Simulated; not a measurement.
## Response properties of SnSb (Fm-3m)

Conventional cell: a = 6.091 Å, b = 6.091 Å, c = 6.091 Å, α = 90.00°, β = 90.00°, γ = 90.00°. Sn (atom 1) is surrounded by 6 Sb at 3.05 Å. Around Sb (atom 2) lie 6 Sn at 3.05 Å.

The program runs use the cell relaxed by PAW under their functional.

**Question.** What do its conduction electrons give? (PBEsol, all-electron LAPW, scalar-relativistic; a = 6.091 Å; k mesh 10×10×10, fine mesh 16×16×16, Fermi-Dirac smearing of 0.100 eV, basis error target 1 meV/atom)

**Answer.** Fermi-surface sums: N(E_F) = 0.47 states/eV/atom, ħω_p (r.m.s. of x, y, z) = 9.0 eV, Fermi speed = 1.27×10⁶ m/s.

**Question.** How stiff is it? (PBEsol, all-electron LAPW, scalar-relativistic; a = 6.087 Å; k mesh 12×12×12, strains of ±0.008, Fermi-Dirac smearing of 0.050 eV, basis error target 1 meV/atom)

**Answer.** Elastic moduli (Hill averages, relaxed ions; θ_D from sound speeds over directions): B = 59.5 GPa, G = 21.8 GPa, C11 = 133 GPa, C44 = 10.3 GPa, ν = 0.337, θ_D = 178 K.

**Question.** How does it vibrate? (PBEsol, all-electron LAPW, scalar-relativistic; a = 6.091 Å; k mesh 10×10×10, Fermi-Dirac smearing of 0.100 eV, basis error target 0.5 meV/atom; q mesh 2×2×2)

**Answer.** Harmonic phonons by finite displacements (negative means unstable): highest mode = 126 cm⁻¹, lowest at L = 101 cm⁻¹, lowest at X = 22.1 cm⁻¹, highest at Γ = 87.1 cm⁻¹.

Limits of these numbers: these sums move with the mesh, by several per cent and more for small sheets (Fermi surface); responses of metals move with mesh and smearing (moduli, phonons); the softest shear constant rests on one k mesh, and a soft shear can herald a distortion on cooling (moduli); a very soft zone-boundary mode, near an instability or sensitive to the mesh (phonons).

Wall time of the runs, where recorded: PBEsol elastic-constant run (2 atoms), 2.2 min on one thread of Intel Xeon 6975P-C (Granite Rapids); PBEsol band structure (2 atoms), 2.7 min on one thread of Arm Neoverse V2; PBEsol phonon run, 9.7 min on one thread of Intel Xeon 6975P-C (Granite Rapids). Launch command of the longest: `dft run input.yaml --threads 1 --pin off --max-ram 3072MiB --backend cpu --events-out ev --progress --plain --runs-dir out`. This isn't a like-for-like benchmark. The hosts were shared with other jobs. The program was a development build.
